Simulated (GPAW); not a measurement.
The system is HfS2.

```
CELL_PARAMETERS angstrom
3.63966 0.00000 0.00000
-1.81983 3.15204 0.00000
0.00000 0.00000 6.05556
ATOMIC_POSITIONS crystal
Hf 0.00000 0.00000 0.00000
S 0.33333 0.66667 0.23605
S 0.66667 0.33333 0.76395
```

The cell is a database's computed one.

Program: GPAW 26.7.0. Alike in all runs: cell as given; smearing fermi-dirac 0.05 eV.

**Question.** Order these runs on this cell by their band gap on the k mesh, lowest first.
A. level LDA; potentials or basis the program's PAW data sets (release 1.2.1) made for this functional, pw; spin off; k mesh 7 × 7 × 4; cutoff (eV) 450; maxiter 120; convergence default
B. level GLLB-SC; potentials or basis the program's PAW data sets (release 1.2.1) made for this functional, pw; spin off; k mesh 6 × 6 × 3; cutoff (eV) 600; maxiter 150; band path GMKGALHA,LM,KH; band points 80
C. level TASK; potentials or basis GPAW PAW data sets (gpaw-data 1.2.1), pw; spin SOC, no magnetisation; k mesh 6 × 6 × 3; cutoff (eV) 600; maxiter 150; band path GMKGALHA,LM,KH; band points 100; spin axis theta (degrees) 0

**Answer.** A (1.08 eV), C (2.07 eV), B (2.35 eV).

Caveats: spin-orbit coupling is left out, which moves the levels of the heavy elements (some runs); an odd mesh through Γ misses points on the zone boundary, where band edges often lie (some runs); the GLLB-SC gap is the Kohn-Sham gap of the path plus the derivative discontinuity (some runs); a model potential gives levels but no total energy (some runs); spin-orbit coupling was added after a scalar SCF, so levels and gaps hold it while energy, forces, pressure and moments don't (some runs); this program's spin-orbit splittings come out too wide for heavy elements (some runs).

A k mesh can miss the band edges, odd and even meshes differently.

Runs at the PBE level aren't shown here.

Wall-clock times with 3 atoms in the input: LDA single point, 14 s on one thread of Arm Neoverse V2; GLLB-SC band structure, 79 s on one thread of Intel Xeon Platinum 8375C (Ice Lake); TASK band structure, 2.7 min on one thread of Intel Xeon 6975P-C (Granite Rapids). Each time covers all that its run computed. The hosts were shared, so the times are rough.
